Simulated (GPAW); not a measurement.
Wanted: an ASE script for a GPAW 26.7.0 run.

```
Task                : band structure
Functional          : r2SCAN
Potentials or basis : GPAW PAW data sets (gpaw-data 1.2.1)
Cutoff              : 600 eV
Basis               : pw
k mesh              : 6 × 6 × 2
Occupations         : fermi-dirac, width 0.05 eV
Spin                : no spin polarisation
Maxiter             : 150
Band path           : GMKGALHA,LM,KH
Band points         : 80
```

The system is MoWSe4.

```
W Mo Se
1.0
     3.32763    0.00000    0.00000
    -1.66381    2.88181    0.00000
     0.00000    0.00000   14.32333
W Mo Se
1 1 4
Direct
  0.33333 0.66667 0.00000
  0.00000 0.00000 0.50000
  0.00000 0.00000 0.88257
  0.33333 0.66667 0.61682
  0.33333 0.66667 0.38318
  0.00000 0.00000 0.11743
```

The cell comes from a database or a generator and needn't be the stable form of this composition.

One way to write it, as run:

run.py

```python
from ase import Atoms
from ase.dft.bandgap import bandgap
from ase.io import write
from ase.units import GPa
from gpaw import GPAW, PW

atoms = Atoms(['W', 'Mo', 'Se', 'Se', 'Se', 'Se'],
              cell=[[3.3276276689, 0.0, 0.0],
                    [-1.6638138344, 2.8818100956, 0.0],
                    [0.0, 0.0, 14.32333]],
              scaled_positions=[[0.3333333333, 0.6666666667, 0.0],
                                [0.0, 0.0, 0.5],
                                [0.0, 0.0, 0.882569],
                                [0.3333333333, 0.6666666667, 0.616817],
                                [0.3333333333, 0.6666666667, 0.383183],
                                [0.0, 0.0, 0.117431]],
              pbc=True)

calc = GPAW(mode=PW(600),
            xc='MGGA_X_R2SCAN+MGGA_C_R2SCAN',
            kpts={'size': (6, 6, 2), 'gamma': True},
            occupations={'name': 'fermi-dirac', 'width': 0.05},
            nbands=46,
            convergence={'density': 1e-05, 'energy': 1e-05},
            maxiter=150,
            txt='gpaw.txt')
atoms.calc = calc
energy = atoms.get_potential_energy()
forces = atoms.get_forces()
stress = atoms.get_stress()
calc.write('gs.gpw')
write('result.traj', atoms)
print(f'Energy: {energy:.6f} eV')
print('Forces (eV/A):')
print(forces.round(4))
print('Stress (GPa):', (stress / GPa).round(3))
print('Fermi level:', round(calc.get_fermi_level(), 4), 'eV')
print(f'Gap: {bandgap(calc)[0]:.4f} eV, direct: {bandgap(calc, direct=True)[0]:.4f} eV')

path = atoms.cell.bandpath('GMKGALHA,LM,KH', npoints=80, eps=1e-4)
bs_calc = calc.fixed_density(kpts=path, symmetry='off', nbands=72,
                             convergence={'bands': 'CBM+6.0', 'eigenstates': 1e-6}, txt='bands.txt')
bs = bs_calc.band_structure()
bs.write('bs.json')
print(f'Gap on the path: {bandgap(bs_calc)[0]:.4f} eV')
```

Potentials or basis: GPAW PAW data sets (gpaw-data 1.2.1), pw.

Launch:

```console
$ OMP_NUM_THREADS=1 python run.py
```

Results of the run:

```json
{
 "Pressure": "-2.3 GPa",
 "Largest force": "0.408 eV/Å",
 "Band gap on the k mesh": "1.29 eV, direct",
 "Band gap along the path": "1.29 eV, direct"
}
```

Caveat: the PAW data sets were made with another functional, which shifts forces and pressure a little; spin-orbit coupling is left out, which moves the levels of the heavy elements.

Wall time 11 min on 1 thread of Arm Neoverse V2 (shared host), peak memory 1.1 GiB.
